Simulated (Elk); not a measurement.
## W: computed DOS

```
W
1.0
    -1.58516    1.58516    1.58516
     1.58516   -1.58516    1.58516
     1.58516    1.58516   -1.58516
W
1
Direct
  0.00000 0.00000 0.00000
```

Structure from Materials Project entry mp-91 (possibly hypothetical), not relaxed further.

No spin–orbit coupling, which matters for the heavy atoms here.

Method: Elk 11.2.3 with local patches, DFT, PBE, all-electron APW+lo, Dirac cores, scalar-relativistic bands.

Numerical set-up: a Γ-centred 13×13×13 k mesh, Fermi–Dirac smearing of 0.0544 eV, R·Kmax = 8 on the mean sphere radius, lmax = 10, no spin polarisation; no run of a second program bears this one out, and levels, gaps and moments can depend on Elk's basis and start.

States per eV and cell, averaged over 0.6 eV, from -9.6 to 6.4 eV, with energies (bin centres) from the Fermi level; empty bins are left out. The partial columns, the largest 5 alone, are parts inside the muffin-tin spheres by angular momentum, or the part between the spheres (interstitial), summed over atoms of an element.

```json
{"E (eV)": "-9.4", "total": "0.02", "W d": "0.00", "interstitial": "0.01", "W p": "0.00", "W s": "0.01", "W f": "0.00"}
{"E (eV)": "-8.8", "total": "0.05", "W d": "0.00", "interstitial": "0.03", "W p": "0.00", "W s": "0.02", "W f": "0.00"}
{"E (eV)": "-8.2", "total": "0.08", "W d": "0.00", "interstitial": "0.04", "W p": "0.00", "W s": "0.03", "W f": "0.00"}
{"E (eV)": "-7.6", "total": "0.11", "W d": "0.00", "interstitial": "0.06", "W p": "0.01", "W s": "0.04", "W f": "0.00"}
{"E (eV)": "-7.1", "total": "0.16", "W d": "0.01", "interstitial": "0.09", "W p": "0.01", "W s": "0.05", "W f": "0.00"}
{"E (eV)": "-6.5", "total": "0.29", "W d": "0.05", "interstitial": "0.15", "W p": "0.02", "W s": "0.07", "W f": "0.00"}
{"E (eV)": "-5.9", "total": "0.63", "W d": "0.20", "interstitial": "0.29", "W p": "0.02", "W s": "0.11", "W f": "0.00"}
{"E (eV)": "-5.3", "total": "0.86", "W d": "0.35", "interstitial": "0.37", "W p": "0.03", "W s": "0.10", "W f": "0.00"}
{"E (eV)": "-4.8", "total": "1.08", "W d": "0.50", "interstitial": "0.45", "W p": "0.04", "W s": "0.08", "W f": "0.00"}
{"E (eV)": "-4.2", "total": "0.51", "W d": "0.26", "interstitial": "0.20", "W p": "0.02", "W s": "0.02", "W f": "0.00"}
{"E (eV)": "-3.6", "total": "1.01", "W d": "0.62", "interstitial": "0.34", "W p": "0.04", "W s": "0.00", "W f": "0.00"}
{"E (eV)": "-3.0", "total": "1.52", "W d": "0.96", "interstitial": "0.49", "W p": "0.06", "W s": "0.01", "W f": "0.01"}
{"E (eV)": "-2.4", "total": "1.17", "W d": "0.68", "interstitial": "0.39", "W p": "0.08", "W s": "0.01", "W f": "0.01"}
{"E (eV)": "-1.9", "total": "1.59", "W d": "0.91", "interstitial": "0.53", "W p": "0.12", "W s": "0.02", "W f": "0.02"}
{"E (eV)": "-1.3", "total": "0.69", "W d": "0.38", "interstitial": "0.23", "W p": "0.06", "W s": "0.01", "W f": "0.01"}
{"E (eV)": "-0.7", "total": "0.35", "W d": "0.18", "interstitial": "0.12", "W p": "0.04", "W s": "0.01", "W f": "0.00"}
{"E (eV)": "-0.1", "total": "0.37", "W d": "0.23", "interstitial": "0.10", "W p": "0.02", "W s": "0.00", "W f": "0.01"}
{"E (eV)": "0.5", "total": "0.64", "W d": "0.45", "interstitial": "0.15", "W p": "0.02", "W s": "0.01", "W f": "0.01"}
{"E (eV)": "1.0", "total": "0.90", "W d": "0.66", "interstitial": "0.19", "W p": "0.02", "W s": "0.01", "W f": "0.02"}
{"E (eV)": "1.6", "total": "1.09", "W d": "0.85", "interstitial": "0.20", "W p": "0.02", "W s": "0.01", "W f": "0.02"}
{"E (eV)": "2.2", "total": "1.16", "W d": "0.94", "interstitial": "0.18", "W p": "0.02", "W s": "0.01", "W f": "0.01"}
{"E (eV)": "2.8", "total": "1.46", "W d": "1.23", "interstitial": "0.19", "W p": "0.01", "W s": "0.01", "W f": "0.01"}
{"E (eV)": "3.3", "total": "1.47", "W d": "1.20", "interstitial": "0.20", "W p": "0.03", "W s": "0.03", "W f": "0.01"}
{"E (eV)": "3.9", "total": "0.71", "W d": "0.52", "interstitial": "0.12", "W p": "0.03", "W s": "0.02", "W f": "0.01"}
{"E (eV)": "4.5", "total": "0.51", "W d": "0.38", "interstitial": "0.08", "W p": "0.03", "W s": "0.01", "W f": "0.01"}
{"E (eV)": "5.1", "total": "0.36", "W d": "0.27", "interstitial": "0.06", "W p": "0.02", "W s": "0.01", "W f": "0.01"}
{"E (eV)": "5.7", "total": "0.30", "W d": "0.22", "interstitial": "0.05", "W p": "0.02", "W s": "0.01", "W f": "0.00"}
{"E (eV)": "6.2", "total": "0.34", "W d": "0.24", "interstitial": "0.06", "W p": "0.03", "W s": "0.01", "W f": "0.00"}
```

**Question.** Which of the resolved shells contributes most within 0.3 eV of the Fermi level?

**Answer.** W d, with 67 % of all states there; W p follows with 5 %.

**Question.** Where is the centre of the filled W d states between -15 eV and the top of the filled states?

**Answer.** -3.06 eV from the Fermi level.

Run time: the Elk run behind this took 48 s of wall time on one thread (processor not recorded).
